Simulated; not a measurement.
Input and command of a calculation (plane waves; scalar-relativistic PAW potentials unless the input names others):

```yaml
crystal:
  lattice:
    - [-2.0971258105, 2.0971258105, 5.7456561993]
    - [2.0971258105, -2.0971258105, 5.7456561993]
    - [2.0971258105, 2.0971258105, -5.7456561993]
  atoms:
    - { symbol: Sr, position: [0.0, 0.0, 0.0] }
    - { symbol: Ni, position: [0.75, 0.25, 0.5] }
    - { symbol: Ni, position: [0.25, 0.75, 0.5] }
    - { symbol: As, position: [0.6501056718, 0.6501056718, 0.0] }
    - { symbol: As, position: [0.3498943282, 0.3498943282, 0.0] }
basis:
  ecutwfc: 420
kpoints:
  mp_grid: { grid: [12, 12, 12] }
hamiltonian:
  xc: pbe
scf:
  occupations: { method: gaussian, width: 0.1 }
  max_iter: 50
output:
  forces: true
  eigenvalues: true
  stress: true
total_charge: 0.5
```

```bash
dft run input.yaml --threads 2 --pin off --max-ram 5120MiB --backend cpu --events-out ev --progress --plain --runs-dir out
```

Abridged log:
```
Basis set: ecut = 420 eV, 1967 PW (Γ), FFT grids on a1+a3, a2+a3, a3, exchange–correlation on 60×60×90 points (8 copies of the dense FFT grid, shifted against one another)
Bands: 46, of which v1, the nominal top of the filled ones, is band 38 counted from 1 (37 counted from 0)
Symmetry: 16 space group operations
k-points: 163 of 1728
SCF iter   1: F=—  HF=-24946.192921 eV  |F-HF|=—  |Δ(HF+E_count)|=         —  Δρ=1.21e-1  dr2=1.29e1  ethr=1.77e-3  ⟨swp⟩=7.3  Hψ=31268  notcnv=0  defer=110
SCF iter   2: F=—  HF=-24944.908075 eV  |F-HF|=—  |Δ(HF+E_count)|=    1.28e0  Δρ=1.97e-2  dr2=9.74e-1  ethr=1.77e-3  ⟨swp⟩=3.0  Hψ=16276  notcnv=0  defer=428
SCF iter   3: F=—  HF=-24944.758005 eV  |F-HF|=—  |Δ(HF+E_count)|=   1.50e-1  Δρ=8.93e-3  dr2=3.03e-1  ethr=1.29e-3  ⟨swp⟩=2.0  Hψ=9052  notcnv=0  defer=424
SCF iter   4: F=—  HF=-24944.725993 eV  |F-HF|=—  |Δ(HF+E_count)|=   3.20e-2  Δρ=5.09e-3  dr2=4.40e-2  ethr=4.01e-4  ⟨swp⟩=2.0  Hψ=9407  notcnv=0  defer=424
SCF iter   5: F=—  HF=-24944.717539 eV  |F-HF|=—  |Δ(HF+E_count)|=   8.45e-3  Δρ=2.01e-3  dr2=9.41e-3  ethr=5.82e-5  ⟨swp⟩=2.4  Hψ=11548  notcnv=0  defer=418
SCF iter   6: F=—  HF=-24944.715661 eV  |F-HF|=—  |Δ(HF+E_count)|=   1.88e-3  Δρ=9.92e-4  dr2=2.15e-3  ethr=1.25e-5  ⟨swp⟩=2.0  Hψ=11242  notcnv=0  defer=418
SCF iter   7: F=—  HF=-24944.715462 eV  |F-HF|=—  |Δ(HF+E_count)|=   1.99e-4  Δρ=8.99e-4  dr2=7.47e-4  ethr=2.85e-6  ⟨swp⟩=2.0  Hψ=9485  notcnv=0  defer=418
SCF iter   8: F=—  HF=-24944.715406 eV  |F-HF|=—  |Δ(HF+E_count)|=   5.62e-5  Δρ=9.82e-5  dr2=1.37e-5  ethr=9.89e-7  ⟨swp⟩=1.7  Hψ=7597  notcnv=0  defer=417
SCF iter   9: F=—  HF=-24944.715434 eV  |F-HF|=—  |Δ(HF+E_count)|=   2.75e-5  Δρ=3.00e-5  dr2=1.03e-6  ethr=1.82e-8  ⟨swp⟩=2.0  Hψ=12305  notcnv=0  defer=417
SCF iter  10: F=-24944.715434 eV  HF=-24944.715434 eV  |F-HF|=3.14e-9  |Δ(HF+E_count)|=   3.55e-7  Δρ=1.00e-5  dr2=9.88e-8  ethr=1.32e-10  ⟨swp⟩=10.9  Hψ=43830  notcnv=0
SCF 1 converged in 10 iterations: F = -24944.715434 eV  dr2 = 9.88e-8
SCF converged after 10 iterations
Free energy (F): -24944.715434 eV
Harris-Foulkes:  -24944.715434 eV  (|F-HF|=3.14e-9)
Internal energy: -24944.695842 eV  (E = F + TS)
E sigma→0 (E₀):  -24944.705638 eV
Entropy (-TS):   -0.019592 eV (-3.918 meV/atom)
Fermi energy:    11.079612 eV
--- Forces (eV/Å), atoms counted from 1 ---
  atom   1  Sr     0.00000000     0.00000000     0.00000000
  atom   2  Ni     0.00000000     0.00000000     0.00000000
  atom   3  Ni     0.00000000     0.00000000     0.00000000
  atom   4  As     0.00000000     0.00000000     0.17376185
  atom   5  As     0.00000000     0.00000000    -0.17376185
--- Stress (GPa, compression-positive) ---
       -1.928929       0.000000       0.000000
        0.000000      -1.928929       0.000000
        0.000000       0.000000      -1.405431
  P = ⅓ Tr σ = -1.7544 GPa (-17.544 kbar)
```

Q: Find the fault.

A: The fault is a net charge on a solid that should be neutral, 0.5 electrons a cell too few, offset by a uniform background, so that energy and pressure hang on that convention (total_charge: not typed → 0.5, the first being the value of the sound run). Setting it back cures it. The run converged all the same, with a total energy on another zero, pressure -1.75 GPa (with the neutralising background of the charged cell), largest force 0.174 eV/Å, no gap on the mesh, so convergence alone doesn't show that an input is right. A reference run on usual settings, whose relaxation ended at this geometry, converged, and the end of its own relaxation has pressure -4.52 GPa, largest force 0.010 eV/Å, no gap on the mesh (its cell was held, or driven to that pressure on purpose).

It took 29 s on 2 threads of Arm Neoverse V1, on a shared host, peak memory 0.75 GiB.